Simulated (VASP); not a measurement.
# Al15ZnO24 (a cell with a defect) (Corundum) in VASP: a series of runs, part 2 of 2

VASP 6.6.1. The steps go on from the part before.

**3. Electric field gradients, PBE**

INCAR reads:

```
SYSTEM = Al15AuO24
PREC     = Accurate       ! precision mode
ENCUT    = 520            ! plane-wave cutoff, eV
EDIFF    = 1E-8           ! SCF threshold, eV
ISMEAR   = -1             ! smearing method
SIGMA    = 0.01           ! smearing width, eV
LREAL    = Auto         
LASPH    = .TRUE.         ! aspherical terms in the spheres
NELM     = 60             ! most SCF steps
ALGO     = Fast           ! electronic algorithm
ISIF     = 2              ! what is computed and relaxed
LWAVE    = .FALSE.        ! write WAVECAR
LCHARG   = .FALSE.        ! write CHGCAR
GGA      = PE             ! functional
LEFG     = .TRUE.       
NBANDS   = 126            ! bands
```

KPOINTS reads:

```
Automatic mesh
0
G
  3 3 3
  0 0 0
```

POSCAR reads:

```
Al15AuO24
1.0
   -4.7605000000     -2.7484759565      4.3318666667
    4.7605000000     -2.7484759565      4.3318666667
    0.0000000000      5.4969519129      4.3318666667
Au Al O
1 15 24
Direct
    0.3521600000      0.3521600000      0.3521600000
    0.8521600000      0.8521600000      0.3521600000
    0.8521600000      0.3521600000      0.8521600000
    0.3521600000      0.8521600000      0.8521600000
    0.1478400000      0.1478400000      0.1478400000
    0.6478400000      0.6478400000      0.1478400000
    0.6478400000      0.1478400000      0.6478400000
    0.1478400000      0.6478400000      0.6478400000
    0.6478400000      0.6478400000      0.6478400000
    0.1478400000      0.1478400000      0.6478400000
    0.1478400000      0.6478400000      0.1478400000
    0.6478400000      0.1478400000      0.1478400000
    0.8521600000      0.8521600000      0.8521600000
    0.3521600000      0.3521600000      0.8521600000
    0.3521600000      0.8521600000      0.3521600000
    0.8521600000      0.3521600000      0.3521600000
    0.5966600000      0.4033400000      0.7500000000
    0.0966600000      0.9033400000      0.7500000000
    0.0966600000      0.4033400000      0.2500000000
    0.5966600000      0.9033400000      0.2500000000
    0.7500000000      0.5966600000      0.4033400000
    0.2500000000      0.0966600000      0.4033400000
    0.2500000000      0.5966600000      0.9033400000
    0.7500000000      0.0966600000      0.9033400000
    0.4033400000      0.7500000000      0.5966600000
    0.9033400000      0.2500000000      0.5966600000
    0.9033400000      0.7500000000      0.0966600000
    0.4033400000      0.2500000000      0.0966600000
    0.4033400000      0.5966600000      0.2500000000
    0.9033400000      0.0966600000      0.2500000000
    0.9033400000      0.5966600000      0.7500000000
    0.4033400000      0.0966600000      0.7500000000
    0.2500000000      0.4033400000      0.5966600000
    0.7500000000      0.9033400000      0.5966600000
    0.7500000000      0.4033400000      0.0966600000
    0.2500000000      0.9033400000      0.0966600000
    0.5966600000      0.2500000000      0.4033400000
    0.0966600000      0.7500000000      0.4033400000
    0.0966600000      0.2500000000      0.9033400000
    0.5966600000      0.7500000000      0.9033400000
```

Potentials or basis: VASP PAW PBE potentials, release 64 (Au, Al, O).

Command:

```sh
$ cat potpaw_PBE.64/Au/POTCAR potpaw_PBE.64/Al/POTCAR potpaw_PBE.64/O/POTCAR > POTCAR
$ mpirun -np 1 vasp_std > vasp.out
```

OUTCAR:

```text
SYSTEM = Al15AuO24
   PREC = Accurate
   ENCUT = 520
   EDIFF = 1E-8
   ISMEAR = -1
   LREAL = Auto
   LASPH = .TRUE.
   NELM = 60
   ISIF = 2
   GGA = PE

 ion  position               nearest neighbor table
   1  0.352  0.352  0.352-  33 1.85  37 1.85  29 1.85  28 1.97  19 1.97  22 1.97   5 2.66  10 2.79
                            11 2.79  12 2.79   8 3.22   7 3.22   6 3.22
   2  0.852  0.852  0.352-  34 1.85  38 1.85  30 1.85  27 1.97  20 1.97  21 1.97   6 2.66   9 2.79
                            11 2.79  12 2.79   8 3.22   7 3.22   5 3.22
   3  0.852  0.352  0.852-  35 1.85  39 1.85  31 1.85  26 1.97  17 1.97  24 1.97   7 2.66  12 2.79
                            10 2.79   9 2.79   5 3.22   6 3.22   8 3.22
   4  0.352  0.852  0.852-  36 1.85  40 1.85  32 1.85  25 1.97  18 1.97  23 1.97   8 2.66  11 2.79
                            10 2.79   9 2.79   5 3.22   6 3.22   7 3.22
   5  0.148  0.148  0.148-  39 1.85  36 1.85  30 1.85  22 1.97  19 1.97  28 1.97   1 2.66  14 2.79
                            15 2.79  16 2.79   4 3.22   3 3.22   2 3.22
   6  0.648  0.648  0.148-  40 1.85  35 1.85  29 1.85  21 1.97  20 1.97  27 1.97   2 2.66  13 2.79
                            15 2.79  16 2.79   4 3.22   3 3.22   1 3.22
   7  0.648  0.148  0.648-  37 1.85  34 1.85  32 1.85  24 1.97  17 1.97  26 1.97   3 2.66  16 2.79
                            14 2.79  13 2.79   1 3.22   2 3.22   4 3.22
   8  0.148  0.648  0.648-  38 1.85  33 1.85  31 1.85  23 1.97  18 1.97  25 1.97   4 2.66  15 2.79
[... 1055 lines left out ...]
 ion       V_xx      V_yy      V_zz      V_xy      V_xz      V_yz
---------------------------------------------------------------------
   1     -42.324   -42.324    84.647    -0.000    -0.000     0.000
   2      -3.138    -3.265     6.403    -0.004    -0.076    -0.106
   3      -3.230    -3.173     6.403     0.057    -0.054     0.118
   4      -3.237    -3.166     6.403    -0.053     0.129    -0.013
   5      -3.673    -3.673     7.347    -0.000    -0.000     0.000
   6      -3.550    -3.060     6.610    -0.471     0.509     0.248
[... 32 lines left out ...]
  39      -2.732     6.500    -3.768     6.645   -28.592    16.412
  40      -2.063     5.152    -3.089     6.559   -28.540    16.326
---------------------------------------------------------------------

 Electric field gradients after diagonalization (V/A^2)
 (convention: |V_zz| > |V_xx| > |V_yy|)
----------------------------------------------------------------------
 ion       V_xx      V_yy      V_zz     asymmetry (V_yy - V_xx)/ V_zz
----------------------------------------------------------------------
   1     -42.324   -42.324    84.647       0.000
   2      -3.266    -3.139     6.405       0.020
   3      -3.266    -3.139     6.405       0.020
   4      -3.266    -3.139     6.405       0.020
   5      -3.673    -3.673     7.347       0.000
   6      -3.866    -2.775     6.641       0.164
[... 32 lines left out ...]
  39      28.025     9.944   -37.969       0.476
  40      28.398     9.026   -37.424       0.518
----------------------------------------------------------------------

           NMR quadrupolar parameters

 Cq : quadrupolar parameter    Cq=e*Q*V_zz/h
 eta: asymmetry parameters     (V_yy - V_xx)/ V_zz
 Q  : nuclear electric quadrupole moment in mb (millibarn)
----------------------------------------------------------------------
 ion       Cq(MHz)       eta       Q (mb)
----------------------------------------------------------------------
   1       0.205       0.000       1.000
   2       0.015       0.020       1.000
   3       0.015       0.020       1.000
   4       0.015       0.020       1.000
   5       0.018       0.000       1.000
   6       0.016       0.164       1.000
[... 32 lines left out ...]
  39      -0.092       0.476       1.000
  40      -0.090       0.518       1.000
----------------------------------------------------------------------
```

stdout:

```text
POSCAR found type information on POSCAR AuAlO
 POSCAR found :  3 types and      40 ions
 scaLAPACK will be used
 LDA part: xc-table for (Slater+PW92), standard interpolation
 POSCAR, INCAR and KPOINTS ok, starting setup
 FFT: planning ... GRIDC
 FFT: planning ... GRID_SOFT
 FFT: planning ... GRID
 WAVECAR not read
 entering main loop
ion   1

ion   2
     0.0000349     0.0000524     0.0047738    -0.3477517     0.0030543    -0.0032386
     0.0000480     0.0000524     0.0047738    -0.3477517     0.0030543    -0.0032386
     0.0000661     0.0000524     0.0047738    -0.3477517     0.0030543    -0.0032386
     0.0000910     0.0000524     0.0047738    -0.3477517     0.0030543    -0.0032386

     0.0000349    -0.0027784     0.0858699    -4.9459025     0.0559876    -0.0564214
     0.0000480    -0.0027784     0.0858698    -4.9458984     0.0559876    -0.0564214
     0.0000661    -0.0027784     0.0858697    -4.9458915     0.0559875    -0.0564213
     0.0000910    -0.0027784     0.0858695    -4.9458801     0.0559874    -0.0564212
[... 112 lines left out ...]
     0.0000349     0.6922324     0.2802206    -5.1127725     0.8629446     0.6515630
     0.0000480     0.6922318     0.2802204    -5.1127683     0.8629438     0.6515624
     0.0000661     0.6922308     0.2802200    -5.1127611     0.8629426     0.6515614
     0.0000910     0.6922291     0.2802193    -5.1127493     0.8629405     0.6515599

ion  16
     0.0000349     0.0065183
```

Run time: 13 min. Hardware: 1 thread of Intel Xeon Platinum 8488C (Sapphire Rapids), shared host; peak memory 0.48 GiB.

Results:

```yaml
Free_energy: -283.4871 eV
Pressure: 20.4 GPa
Largest_force: 8.158 eV/Å
Band_gap_on_the_k_mesh: none (metal or under the smearing width)
```

Forces in eV/Å, atoms in the order of the input:
```
Au   0.000  0.000 -0.068
Al   0.041  0.013 -0.022
Al  -0.009 -0.042 -0.022
Al  -0.032  0.029 -0.022
Al   0.000  0.000 -0.411
Al   0.074 -0.064  0.063
Al  -0.093 -0.032  0.063
Al   0.019  0.096  0.063
Al   0.000  0.000  0.044
Al   0.039  0.296  0.055
Al   0.237 -0.182  0.055
Al  -0.276 -0.114  0.055
Al   0.000  0.000 -0.046
Al   0.078 -0.134 -0.082
Al  -0.155 -0.001 -0.082
Al   0.076  0.135 -0.082
O   -0.022 -0.038 -0.039
O   -0.031  0.007  0.008
O    3.775 -0.031 -3.428
O    0.046 -0.052  0.092
O    0.044  0.000 -0.039
O   -1.861  3.285 -3.428
O    0.022  0.066  0.092
O    0.009 -0.030  0.008
O   -0.022  0.038 -0.039
O   -0.068 -0.014  0.092
O    0.021  0.023  0.008
O   -1.915 -3.254 -3.428
O    4.082 -6.087  3.583
O   -0.028 -0.034 -0.006
O    0.068  0.026 -0.006
O    0.024 -0.069 -0.058
O    3.230  6.578  3.583
O   -0.056  0.046 -0.006
O    0.047  0.055 -0.058
O    0.043 -0.007 -0.006
O   -7.312 -0.492  3.583
O   -0.071  0.014 -0.058
O   -0.016  0.041 -0.006
O   -0.012 -0.072 -0.006
```

Stress tensor (GPa, compression positive):
```
21.19  0.00  0.00
 0.00 21.19  0.00
 0.00  0.00 18.75
```

Levels at points of the mesh, in eV from the Fermi level:
```tsv
k point	band 96	band 97	band 98	band 99	band 100	band 101	band 102	band 103	band 104	band 105
(0.00, 0.00, 0.00)	-4.61	-3.89	-3.89	-3.64	0.01	0.01	1.71	4.66	5.24	5.27
```

Electric field gradients, principal values (V/Å²):
```
 atom      Vxx      Vyy      Vzz
 1 Au  -42.324  -42.324   84.647
 2 Al   -3.139   -3.266    6.405
 3 Al   -3.139   -3.266    6.405
 4 Al   -3.139   -3.266    6.405
 5 Al   -3.673   -3.673    7.347
 6 Al   -2.775   -3.866    6.641
 7 Al   -2.775   -3.866    6.641
 8 Al   -2.775   -3.866    6.641
 9 Al   -3.113   -3.113    6.226
10 Al   -2.825   -3.624    6.450
11 Al   -2.825   -3.624    6.450
12 Al   -2.825   -3.624    6.450
13 Al   -3.135   -3.135    6.269
14 Al   -2.165   -4.539    6.704
15 Al   -2.165   -4.539    6.704
16 Al   -2.165   -4.539    6.704
 17 O    9.243   27.716  -36.959
 18 O    9.414   28.348  -37.763
 19 O    6.769   34.662  -41.431
 20 O   10.457   27.718  -38.176
 21 O    9.243   27.716  -36.959
 22 O    6.769   34.662  -41.431
 23 O   10.457   27.718  -38.176
 24 O    9.414   28.348  -37.763
 25 O    9.243   27.716  -36.959
 26 O   10.457   27.718  -38.176
 27 O    9.414   28.348  -37.763
 28 O    6.769   34.662  -41.431
 29 O   -4.300  -54.683   58.983
 30 O    9.944   28.025  -37.969
 31 O    9.026   28.398  -37.424
 32 O    8.610   27.544  -36.154
 33 O   -4.300  -54.683   58.983
 34 O    9.026   28.398  -37.424
 35 O    8.610   27.544  -36.154
 36 O    9.944   28.025  -37.969
 37 O   -4.300  -54.683   58.983
 38 O    8.610   27.544  -36.154
 39 O    9.944   28.025  -37.969
 40 O    9.026   28.398  -37.424
```

Caveat: so large a pressure means that the cell lies far from this level's equilibrium, or that cutoff or potentials fall short. The run has no spin-orbit coupling, so splittings on Au are missing.
